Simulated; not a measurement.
# Polymorphs of TePtSe

These are results of an electronic-structure code, DFT PBE, scalar-relativistic, plane waves, PAW, not measurements. All cells share a 420 eV cutoff and Γ-centred k meshes spaced at most about 0.3 Å⁻¹ (about 0.25 or finer for metals, 2π included). No spin polarisation.

The zero of energy is the elements' standard structures at the same level; no fitted shifts are applied.

Temperature and zero-point effects are left out. Only the structures computed here compete, so a lower one can exist. Weakly bound directions are ill-defined at this level, which has no dispersion term (P3m1, P4/nmm at 23.0 Å³/atom, P-6m2 at 23.5 Å³/atom), and this can change margins and order among such cells. Spin–orbit coupling, which can matter for Pt and Te, is left out. The reference forms of Se and Te are held partly by dispersion forces, which this level lacks.

Invented guesses and database cells were relaxed alike, and ends that match in structure were merged. ΔE counts from the first row. Coordination counts Se or Te atoms around Pt (for each partner element, those within 1.25 times its shortest distance or 1.15 times the sum of covalent radii, where it is the nearest in units of that sum or under 1.3; a plus sign parts groups by distance over the sum of covalent radii). The ends were matched against large subsets of the Crystallography Open Database and the Materials Project, so a missing match doesn't prove that a structure is unreported.

```
#              reached from  type and space group  atoms  Å³/atom  coordination  ΔE (meV/atom)  gap on mesh (eV)       in databases                                                                                                             checks
1  a Materials Project cell        P3m1 (No. 156)      3     23.6          Pt 6              0              0.00  Materials Project  phonons real on a 2×2×1 q mesh, imaginary between its points (to 17i cm⁻¹, which can come from the interpolation)
2       SrSnP type (P4/nmm)      P4/nmm (No. 129)      6     23.3        Pt 2+4            331              0.00           no match                                                                                                                  -
3      MnFeAs type (P4/nmm)      P4/nmm (No. 129)      6     23.0          Pt 4            466              0.00           no match                                                                                                                  -
4               random cell         P2/m (No. 10)      3     25.6          Pt 4            492              0.00           no match                                                                                                                  -
5               random cell         F222 (No. 22)      6     27.0          Pt 6            536              0.00           no match                                                                                                                  -
6        YCuGe type (P-6m2)       P-6m2 (No. 187)      3     22.0        Pt 3+6            658              0.00           no match                                                                                                                  -
7        TbHSe type (P-6m2)       P-6m2 (No. 187)      3     23.5        Pt 3+6            778              0.00           no match                                                                                                                  -
```

The lowest: Space group P3m1 (No. 156), trigonal, a = 3.951 Å, c = 5.239 Å. Around Te lie 3 Pt at 2.67 Å; Pt is surrounded by 3 Se at 2.61 Å and 3 Te at 2.67 Å; Se is surrounded by 3 Pt at 2.61 Å. Its energy over the elements is −0.37 eV/atom. A negative formation energy is needed for stability but isn't enough: competing phases decide. Materials Project cells can be hypothetical, and an observed structure of this formula, if there is one, may be missing.

```xyz
3
Lattice="3.9514 0.0000 0.0000 -1.9757 3.4220 0.0000 0.0000 0.0000 5.2386" Properties=species:S:1:pos:R:3 pbc="T T T"
Te    0.0000    0.0000    1.3467
Pt    0.0000    2.2814    5.1947
Se    1.9757    1.1407    3.9357
```

The second: Space group P4/nmm (No. 129), tetragonal, a = 4.002 Å, c = 8.741 Å. Te has 1 Pt at 2.59 Å and 4 Te at 2.96 Å; around Pt lie 1 Se at 2.47 Å, 1 Te at 2.59 Å and 4 Se at 2.84 Å; Se is surrounded by 1 Pt at 2.47 Å and 4 Pt at 2.84 Å. Counting Se or Te atoms around Pt, the first has Pt 6 and the second has Pt 2+4. The second holds Te–Te nets (shortest 2.96 Å); in the first the shortest Te–Te distance is 3.95 Å. Shaken at random and relaxed again, row 6 falls into row 1, 0.66 eV/atom lower, so it is a saddle point or a shallow minimum. Cells without such a test can be saddle points.

Space group P4/nmm:1 (No. 129). a = 4.002 Å, b = 4.002 Å, c = 8.741 Å, α = 90.00°, β = 90.00°, γ = 90.00°
```json
{"atom": "Te", "site": "2c", "symmetry": "4mm", "x": "0.5000", "y": "0.0000", "z": "0.9495"}
{"atom": "Pt", "site": "2c", "symmetry": "4mm", "x": "0.0000", "y": "0.5000", "z": "0.3468"}
{"atom": "Se", "site": "2c", "symmetry": "4mm", "x": "0.0000", "y": "0.5000", "z": "0.6291"}
```

Some structure types and database cells were kept out of the candidates from the start, so a known form may be missing.
